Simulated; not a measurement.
# Bands of ZrGeSe

```
Zr Ge Se
1.0
     3.70600    0.00000    0.00000
     0.00000    3.70600    0.00000
     0.00000    0.00000    8.27100
Zr Ge Se
2 2 2
Direct
  0.00000 0.50000 0.26300
  0.50000 0.00000 0.73700
  0.00000 0.00000 0.00000
  0.50000 0.50000 0.00000
  0.00000 0.50000 0.62000
  0.50000 0.00000 0.38000
```

Atoms are numbered in the order listed.

The cell is COD entry 1527644, as deposited and not checked against the literature; nothing was relaxed.

Theory: DFT, PBE, all-electron LAPW, scalar-relativistic.

The runs use a Γ-centred 6×6×3 k mesh, Fermi–Dirac smearing of 0.01 eV, basis error target 0.5 meV/atom, no spin polarisation; the mesh is coarse along some axis.

Points in fractions of the reciprocal vectors of this cell: Γ (0, 0, 0), X (0, 0.5, 0), M (0.5, 0.5, 0), Z (0, 0, 0.5), R (0, 0.5, 0.5), A (0.5, 0.5, 0.5). The path joins them by straight lines in the order Γ–X–M–Γ–Z–R–A–Z–X; legs that retrace an earlier one aren't tabulated. Energies are in eV from the Fermi level.

Q: List the levels at Z between -14 and 6 eV.

A: -13.56, -11.88, -6.04, -3.89, -3.57 (×2), -2.93, -2.71, -2.67 (×2), -2.31, -1.57 (×2), 0.25, 0.84, 1.22, 1.30, 1.61 (×2), 2.35, 3.46 (×2), 4.14, 4.45, 5.05.

Q: List the levels at A between -14 and 6 eV.

A: -13.45 (×2), -8.02 (×2), -5.97 (×2), -5.90 (×2), -3.49 (×2), -3.30 (×2), -2.14 (×2), 1.43 (×2), 2.73 (×2), 2.95 (×2), 3.36 (×2), 4.66 (×2), 5.90 (×2).

Q: List the levels at Γ between -14 and 6 eV.

A: -13.41, -11.97, -5.37, -4.94, -3.93, -3.63 (×2), -2.53 (×2), -2.10, -1.63 (×2), -0.72, -0.15, 0.32, 1.19, 1.33, 1.34 (×2), 2.86, 3.91 (×2), 4.69, 4.83, 5.23, 5.81.

Q: What is the band gap?

A: None at this level of theory (metallic, semimetallic, or a small gap that the functional closes).

Cost: the run behind this (6 atoms in its input) took 88 s on 2 threads (processor not recorded). The program was a development build.
